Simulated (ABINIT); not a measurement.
# Zn (P6_3/mmc) in ABINIT: equation of state

Aim: energy against volume of Zn in PBEsol, for its equilibrium volume and stiffness.

Everything below comes from runs of ABINIT 10.8.3 (patched build). Logs are shortened: lines on timing, memory, paths and dates and some standing lists are left out, and cuts for length are marked. The log counts tension as positive stress, the text compression.

### 1 The crystal as given

The structure is hexagonal, space group P6_3/mmc (No. 194). The conventional cell has a = 2.670 Å, b = 2.670 Å, c = 4.966 Å, α = 90.00°, β = 90.00°, γ = 120.00°. Zn (site symmetry -6m2) is surrounded by 12 Zn at 2.67 to 2.92 Å.

### 2 Equation of state, PBEsol

Input file run.abi:

```
ndtset 7
scalecart1 3*0.9795861087
scalecart2 3*0.9864848297
scalecart3 3*0.9932883884
scalecart4 3*1.0000000000
scalecart5 3*1.0066227096
scalecart6 3*1.0131594038
scalecart7 3*1.0196128224

pp_dirpath "./"
pseudos "Zn.upf"

acell 2.67 2.67 4.966 Angstrom
rprim
     1.0000000000     0.0000000000     0.0000000000
    -0.5000000000     0.8660254038     0.0000000000
     0.0000000000     0.0000000000     1.0000000000
ntypat 1
znucl 30
natom 2
typat 1 1
xred
     0.6666666667     0.3333333333     0.7500000000
     0.3333333333     0.6666666667     0.2500000000

ecut 42.0

kptopt 1
ngkpt 11 11 6
nshiftk 1
shiftk 0.0 0.0 0.0

ixc -116133

nband 24
occopt 3
tsmear 0.05 eV

nstep 100
tolvrs 1.0e-10

iomode 3
prtwf 0
prtden 0
prteig 0
prtebands 0
```

Potentials or basis: PseudoDojo NC SR PBEsol v0.4.1 standard.

Command:

```sh
mpirun --bind-to none -np 4 abinit run.abi > log 2>&1
```

run.abo:

```text
.Version 10.8.3 of ABINIT
 DATASET    1 : space group P6_3/m m c (#194); Bravais hP (primitive hexag.)
================================================================================
 Values of the parameters that define the memory need for DATASET  1.
     intxc =       0    ionmov =       0      iscf =       7    lmnmax =       6
     lnmax =       6     mgfft =      54  mpssoang =       3    mqgrid =    3001
     natom =       2  nloc_mem =       1    nspden =       1   nspinor =       1
    nsppol =       1      nsym =      24    n1xccc =    2501    ntypat =       1
    occopt =       3   xclevel =       2
       mpw =        2553          nfft =       48600          nkpt =          64
================================================================================
================================================================================
[... 61 lines left out ...]
 DATASET    7 : space group P6_3/m m c (#194); Bravais hP (primitive hexag.)
================================================================================
 Values of the parameters that define the memory need for DATASET  7.
     intxc =       0    ionmov =       0      iscf =       7    lmnmax =       6
     lnmax =       6     mgfft =      60  mpssoang =       3    mqgrid =    3001
     natom =       2  nloc_mem =       1    nspden =       1   nspinor =       1
    nsppol =       1      nsym =      24    n1xccc =    2501    ntypat =       1
    occopt =       3   xclevel =       2
       mpw =        2888          nfft =       54000          nkpt =          64
================================================================================
================================================================================

--------------------------------------------------------------------------------
------------- Echo of variables that govern the present computation ------------
--------------------------------------------------------------------------------
 -outvars: echo values of preprocessed input variables --------
            acell      5.0455687562E+00  5.0455687562E+00  9.3843799413E+00 Bohr
              amu      6.53900000E+01
             ecut      4.20000000E+01 Hartree
                       outvar_i_n : Printing only first  50 k-points.
              ixc     -116133
           jdtset        1    2    3    4    5    6    7
                       outvar_i_n : Printing only first  50 k-points.
         kptrlatt       11    0    0      0   11    0      0    0    6
          kptrlen1     5.43682597E+01
          kptrlen2     5.47511474E+01
          kptrlen3     5.51287534E+01
          kptrlen4     5.55012563E+01
          kptrlen5     5.58688250E+01
          kptrlen6     5.62316198E+01
          kptrlen7     5.65897926E+01
            natom           2
            nband          24
           ndtset           7
            ngfft1         30      30      54
            ngfft2         30      30      60
            ngfft3         30      30      60
            ngfft4         30      30      60
            ngfft5         30      30      60
            ngfft6         30      30      60
            ngfft7         30      30      60
             nkpt          64
            nstep         100
             nsym          24
           ntypat           1
                       prtocc : prtvol=0, do not print more k-points.
           occopt           3
           prtden           0
        prtebands           0
           prteig           0
            prtwf           0
            rprim1     9.7958610870E-01  0.0000000000E+00  0.0000000000E+00
                      -4.8979305435E-01  8.4834645534E-01  0.0000000000E+00
                       0.0000000000E+00  0.0000000000E+00  9.7958610870E-01
            rprim2     9.8648482970E-01  0.0000000000E+00  0.0000000000E+00
                      -4.9324241485E-01  8.5432092298E-01  0.0000000000E+00
                       0.0000000000E+00  0.0000000000E+00  9.8648482970E-01
            rprim3     9.9328838840E-01  0.0000000000E+00  0.0000000000E+00
                      -4.9664419420E-01  8.6021297765E-01  0.0000000000E+00
                       0.0000000000E+00  0.0000000000E+00  9.9328838840E-01
            rprim4     1.0000000000E+00  0.0000000000E+00  0.0000000000E+00
                      -5.0000000000E-01  8.6602540380E-01  0.0000000000E+00
                       0.0000000000E+00  0.0000000000E+00  1.0000000000E+00
            rprim5     1.0066227096E+00  0.0000000000E+00  0.0000000000E+00
                      -5.0331135480E-01  8.7176083856E-01  0.0000000000E+00
                       0.0000000000E+00  0.0000000000E+00  1.0066227096E+00
            rprim6     1.0131594038E+00  0.0000000000E+00  0.0000000000E+00
                      -5.0657970190E-01  8.7742178179E-01  0.0000000000E+00
                       0.0000000000E+00  0.0000000000E+00  1.0131594038E+00
            rprim7     1.0196128224E+00  0.0000000000E+00  0.0000000000E+00
                      -5.0980641120E-01  8.8301060624E-01  0.0000000000E+00
                       0.0000000000E+00  0.0000000000E+00  1.0196128224E+00
          spgroup         194
           tolvrs      1.00000000E-10
           tsmear      1.83746611E-03 Hartree
            typat      1  1
                       outvars : Printing only first  50 k-points.
           xangst1     1.3077474551E+00  7.5502834526E-01  3.6484684619E+00
                       3.6685774493E-17  1.5100566905E+00  1.2161561540E+00
           xangst2     1.3169572476E+00  7.6034562146E-01  3.6741627482E+00
                       5.0509355118E-17  1.5206912429E+00  1.2247209161E+00
           xangst3     1.3260399985E+00  7.6558955011E-01  3.6995026026E+00
                       8.9894684361E-18  1.5311791002E+00  1.2331675342E+00
           xangst4     1.3350000000E+00  7.7076260938E-01  3.7245000000E+00
                      -3.2892816734E-16  1.5415252188E+00  1.2415000000E+00
           xangst5     1.3438413173E+00  7.7586714631E-01  3.7491662819E+00
                       1.1440737614E-16  1.5517342926E+00  1.2497220940E+00
           xangst6     1.3525678041E+00  7.8090538579E-01  3.7735121995E+00
                      -3.7049595236E-17  1.5618107716E+00  1.2578373998E+00
           xangst7     1.3611831179E+00  7.8587943955E-01  3.7975479570E+00
                       3.9052553249E-17  1.5717588791E+00  1.2658493190E+00
            xcart1     2.4712845320E+00  1.4267967898E+00  6.8946061719E+00
                       6.9326066508E-17  2.8535935797E+00  2.2982020573E+00
            xcart2     2.4886885176E+00  1.4368449856E+00  6.9431613361E+00
                       9.5448847970E-17  2.8736899712E+00  2.3143871120E+00
            xcart3     2.5058524292E+00  1.4467545746E+00  6.9910467210E+00
                       1.6987633362E-17  2.8935091491E+00  2.3303489070E+00
            xcart4     2.5227843781E+00  1.4565302398E+00  7.0382849559E+00
                      -6.2158415138E-16  2.9130604796E+00  2.3460949853E+00
            xcart5     2.5394920464E+00  1.4661764166E+00  7.0848974733E+00
                       2.1619860770E-16  2.9323528332E+00  2.3616324911E+00
            xcart6     2.5559827164E+00  1.4756973094E+00  7.1309045897E+00
                      -7.0013588073E-17  2.9513946188E+00  2.3769681966E+00
            xcart7     2.5722633000E+00  1.4850969087E+00  7.1763255888E+00
                       7.3798630157E-17  2.9701938175E+00  2.3921085296E+00
             xred      6.6666666667E-01  3.3333333333E-01  7.5000000000E-01
                       3.3333333333E-01  6.6666666667E-01  2.5000000000E-01
            znucl       30.00000

================================================================================

 chkinp: Checking input parameters for consistency, jdtset=   1.

 chkinp: Checking input parameters for consistency, jdtset=   2.

 chkinp: Checking input parameters for consistency, jdtset=   3.

 chkinp: Checking input parameters for consistency, jdtset=   4.
[... 18 lines left out ...]
 Real(R)+Recip(G) space primitive vectors, cartesian coordinates (Bohr,Bohr^-1):
 R(1)=  4.9425691  0.0000000  0.0000000  G(1)=  0.2023239  0.1168118  0.0000000
 R(2)= -2.4712845  4.2803904  0.0000000  G(2)=  0.0000000  0.2336236  0.0000000
 R(3)=  0.0000000  0.0000000  9.1928082  G(3)=  0.0000000  0.0000000  0.1087807
 Unit cell volume ucvol=  1.9448420E+02 bohr^3
 Angles (23,13,12)=  9.00000000E+01  9.00000000E+01  1.20000000E+02 degrees

 getcut: wavevector=  0.0000  0.0000  0.0000  ngfft=  30  30  54
         ecut(hartree)=     42.000   => boxcut(ratio)=   2.01352

--- Pseudopotential description ------------------------------------------------
- pspini: atom type   1  psp file is ./Zn.upf
12 -116133 2 -1 1312                          pspcod,pspxc,lmax,lloc,mmax
     nproj     2     2     2

   2.12587485E+03                                ecore*ucvol(ha*bohr**3)
--------------------------------------------------------------------------------

================================================================================

--- !BeginCycle
iteration_state: {dtset: 1, }
solver: {iscf: 7, nstep: 100, nline: 4, wfoptalg: 0, }
tolerances: {tolvrs: 1.00E-10, }
...

     iter   Etot(hartree)      deltaE(h)  residm     vres2
 ETOT  1  -416.71741075240    -4.167E+02 5.220E-01 3.693E+02
 ETOT  2  -417.63709262504    -9.197E-01 7.820E-02 6.549E+02
 ETOT  3  -417.82083426158    -1.837E-01 4.084E-02 4.773E+01
 ETOT  4  -417.82815134370    -7.317E-03 2.528E-03 1.805E+01
 ETOT  5  -417.83263118016    -4.480E-03 8.746E-04 7.616E-01
 ETOT  6  -417.83282737044    -1.962E-04 7.063E-04 4.042E-03
 ETOT  7  -417.83282859547    -1.225E-06 9.034E-04 3.873E-05
 ETOT  8  -417.83282860542    -9.950E-09 9.420E-04 9.704E-06
 ETOT  9  -417.83282860814    -2.720E-09 1.098E-03 1.143E-07
 ETOT 10  -417.83282860816    -2.655E-11 7.646E-04 7.632E-11
[... 990 lines left out ...]
 Cartesian components of stress tensor (hartree/bohr^3)
  sigma(1 1)=  3.15177385E-04  sigma(3 2)=  0.00000000E+00
  sigma(2 2)=  3.15177384E-04  sigma(3 1)=  0.00000000E+00
  sigma(3 3)=  2.62950302E-04  sigma(2 1)=  0.00000000E+00

-Cartesian components of stress tensor (GPa)         [Pressure= -8.7606E+00 GPa]
- sigma(1 1)=  9.27283882E+00  sigma(3 2)=  0.00000000E+00
- sigma(2 2)=  9.27283877E+00  sigma(3 1)=  0.00000000E+00
- sigma(3 3)=  7.73626499E+00  sigma(2 1)=  0.00000000E+00

== END DATASET(S) ==============================================================
================================================================================

 -outvars: echo values of variables after computation  --------
            acell      5.0455687562E+00  5.0455687562E+00  9.3843799413E+00 Bohr
           etotal1    -4.1783282861E+02
           etotal2    -4.1783252849E+02
           etotal3    -4.1783200322E+02
           etotal4    -4.1783128123E+02
           etotal5    -4.1783038737E+02
           etotal6    -4.1782934399E+02
           etotal7    -4.1782817089E+02
            fcart1    -2.7239328255E-29 -7.8633167501E-29 -2.2883421781E-31
                       2.7239328255E-29  7.8633167501E-29  2.2883421781E-31
            fcart2     2.7048837210E-29 -1.7178318789E-28 -2.2723392617E-31
                      -2.7048837210E-29  1.7178318789E-28  2.2723392617E-31
            fcart3    -0.0000000000E+00 -0.0000000000E+00 -5.6419370139E-32
                      -0.0000000000E+00 -0.0000000000E+00  5.6419370139E-32
            fcart4    -0.0000000000E+00 -6.1622366854E-29 -0.0000000000E+00
                      -0.0000000000E+00  6.1622366854E-29 -0.0000000000E+00
            fcart5    -7.9523144017E-29 -1.0712965341E-28  2.2268802285E-31
                       7.9523144017E-29  1.0712965341E-28 -2.2268802285E-31
            fcart6     1.0534676960E-28  6.0821985783E-29  2.2125128595E-31
                      -1.0534676960E-28 -6.0821985783E-29 -2.2125128595E-31
            fcart7     1.0468000003E-28  5.4393323573E-28 -0.0000000000E+00
                      -1.0468000003E-28 -5.4393323573E-28 -0.0000000000E+00
            rprim1     9.7958610870E-01  0.0000000000E+00  0.0000000000E+00
[... 30 lines left out ...]
           strten6     2.8144677113E-04  2.8144676947E-04  2.4325062450E-04
                       0.0000000000E+00  0.0000000000E+00  0.0000000000E+00
           strten7     3.1517738540E-04  3.1517738381E-04  2.6295030236E-04
                       0.0000000000E+00  0.0000000000E+00  0.0000000000E+00
           xangst1     1.3077474551E+00  7.5502834526E-01  3.6484684619E+00
                       3.6685774493E-17  1.5100566905E+00  1.2161561540E+00
           xangst2     1.3169572476E+00  7.6034562146E-01  3.6741627482E+00
                       5.0509355118E-17  1.5206912429E+00  1.2247209161E+00
           xangst3     1.3260399985E+00  7.6558955011E-01  3.6995026026E+00
                       8.9894684361E-18  1.5311791002E+00  1.2331675342E+00
           xangst4     1.3350000000E+00  7.7076260938E-01  3.7245000000E+00
                      -3.2892816734E-16  1.5415252188E+00  1.2415000000E+00
           xangst5     1.3438413173E+00  7.7586714631E-01  3.7491662819E+00
                       1.1440737614E-16  1.5517342926E+00  1.2497220940E+00
           xangst6     1.3525678041E+00  7.8090538579E-01  3.7735121995E+00
                      -3.7049595236E-17  1.5618107716E+00  1.2578373998E+00
           xangst7     1.3611831179E+00  7.8587943955E-01  3.7975479570E+00
                       3.9052553249E-17  1.5717588791E+00  1.2658493190E+00
             xred      6.6666666667E-01  3.3333333333E-01  7.5000000000E-01
                       3.3333333333E-01  6.6666666667E-01  2.5000000000E-01
 Calculation completed.
```

Wall time 3.7 min (4 MPI ranks of Arm Neoverse V1, shared host); peak memory 0.44 GiB.

Results:

| Item | Value |
| --- | --- |
| Equilibrium volume | 14.21 Å³/atom (rough: see the caveat) |
| Bulk modulus at fixed shape and positions | 93 GPa (rough) |

Energy against volume, from the lowest point:
```tsv
volume (Å³/atom)	energy (meV/atom)
14.410	0.00
14.716	4.08
15.023	11.23
15.330	21.05
15.636	33.21
15.943	47.41
16.249	63.37
```

Caveat: pressures at fixed basis lie under the slope of the energies; the minimum lies near or beyond the end of the volumes run; the cell was scaled at fixed shape and fractional positions, which overstates the stiffness of a crystal with free parameters, most of all of layers and chains.
